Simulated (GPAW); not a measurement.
Here is a GPAW 26.7.0 calculation.

run.py

```python
import numpy as np
from ase.dft.bandgap import bandgap
from ase.io import read, write
from ase.units import GPa
from gpaw import GPAW, PW, setup_paths
from gpaw.spinorbit import soc_eigenstates

setup_paths.insert(0, '.')

atoms = read('InP.cif')

calc = GPAW(mode=PW(600),
            xc='GGA_X_OPTX+GGA_C_LYP',
            kpts={'size': (5, 5, 3), 'gamma': True},
            occupations={'name': 'fermi-dirac', 'width': 0.05},
            nbands=31,
            convergence={'density': 1e-05, 'energy': 1e-05},
            eigensolver='davidson',
            maxiter=150,
            txt='gpaw.txt')
atoms.calc = calc
energy = atoms.get_potential_energy()
forces = atoms.get_forces()
stress = atoms.get_stress()
calc.write('gs.gpw')
write('result.traj', atoms)
print(f'Energy: {energy:.6f} eV')
print('Forces (eV/A):')
print(forces.round(4))
print('Stress (GPa):', (stress / GPa).round(3))
print('Fermi level:', round(calc.get_fermi_level(), 4), 'eV')
print(f'Gap: {bandgap(calc)[0]:.4f} eV, direct: {bandgap(calc, direct=True)[0]:.4f} eV')

path = atoms.cell.bandpath('GMKGALHA,LM,KH', npoints=100, eps=1e-4)
bs_calc = calc.fixed_density(kpts=path, symmetry='off', nbands=51,
                             convergence={'bands': 'CBM+6.0', 'eigenstates': 1e-6}, txt='bands.txt')
bs = bs_calc.band_structure()
bs.write('bs.json')
print(f'Gap on the path: {bandgap(bs_calc)[0]:.4f} eV')

soc = soc_eigenstates(bs_calc, theta=90, phi=0)
np.savetxt('soc_bands.dat', soc.eigenvalues(), fmt='%.4f')
mesh = soc_eigenstates('gs.gpw', theta=90, phi=0)
np.savetxt('soc_mesh.dat', mesh.eigenvalues(), fmt='%.4f')
print('Fermi level with spin-orbit coupling:', round(mesh.fermi_level, 4), 'eV')
```

The input InP.cif:

```cif
data_InP
_cell_length_a 4.16811065
_cell_length_b 4.16811065
_cell_length_c 6.83999007
_cell_angle_alpha 90.00000000
_cell_angle_beta 90.00000000
_cell_angle_gamma 120.00000000
_space_group_name_H-M_alt 'P6_3mc'
_space_group_name_Hall 'P 6c -2c'
_space_group_IT_number 186
loop_
_space_group_symop_operation_xyz
'x,y,z'
'x-y,x,z+1/2'
'-y,x-y,z'
'-x,-y,z+1/2'
'-x+y,-x,z'
'y,-x+y,z+1/2'
'y,x,z+1/2'
'x,x-y,z'
'x-y,-y,z+1/2'
'-y,-x,z'
'-x,-x+y,z+1/2'
'-x+y,y,z'
loop_
_atom_site_label
_atom_site_type_symbol
_atom_site_symmetry_multiplicity
_atom_site_Wyckoff_symbol
_atom_site_fract_x
_atom_site_fract_y
_atom_site_fract_z
_atom_site_occupancy
In1 In 2 b 0.3333333333 0.6666666667 0.0001962500 1
P1 P 2 b 0.3333333333 0.6666666667 0.3748047500 1
```

Potentials or basis: PAW data sets generated in the run's folder for this functional, pw.

The run is started by

```bash
$ gpaw-setup -f GGA_X_OPTX+GGA_C_LYP In P
$ OMP_NUM_THREADS=1 python run.py
```

Question: Estimate the pressure.

Answer: 2.6 GPa.

Question: Estimate the band gap on the k mesh.

Answer: 0.94 eV, direct.

Levels at the corners of the path, in eV from the valence-band top:
```tsv
point	band 33	band 34	band 35	band 36	band 37	band 38	band 39	band 40
Γ	-0.04	-0.04	0.00	0.00	0.94	0.94	1.43	1.43
M	-1.83	-1.83	-0.99	-0.99	2.16	2.16	2.70	2.70
K	-2.43	-2.38	-2.19	-2.19	3.04	3.04	4.25	4.29
Γ	-0.04	-0.04	0.00	0.00	0.94	0.94	1.43	1.43
A	-0.52	-0.52	-0.52	-0.52	1.97	1.97	1.97	1.97
L	-1.68	-1.68	-1.68	-1.68	2.05	2.05	2.05	2.05
H	-1.44	-1.44	-1.42	-1.42	2.68	2.68	2.73	2.73
A	-0.52	-0.52	-0.52	-0.52	1.97	1.97	1.97	1.97
L	-1.68	-1.68	-1.68	-1.68	2.05	2.05	2.05	2.05
M	-1.83	-1.83	-0.99	-0.99	2.16	2.16	2.70	2.70
K	-2.43	-2.38	-2.19	-2.19	3.04	3.04	4.25	4.29
H	-1.44	-1.44	-1.42	-1.42	2.68	2.68	2.73	2.73
```

Caveat: spin-orbit coupling was added after a scalar SCF, so levels and gaps hold it while energy, forces, pressure and moments don't; this program's spin-orbit splittings come out too wide for heavy elements.

Cost: the OLYP band structure behind this (4 atoms in its input) took 3.4 min of wall time on one thread of Arm Neoverse V1. The host was shared, so the time is rough.
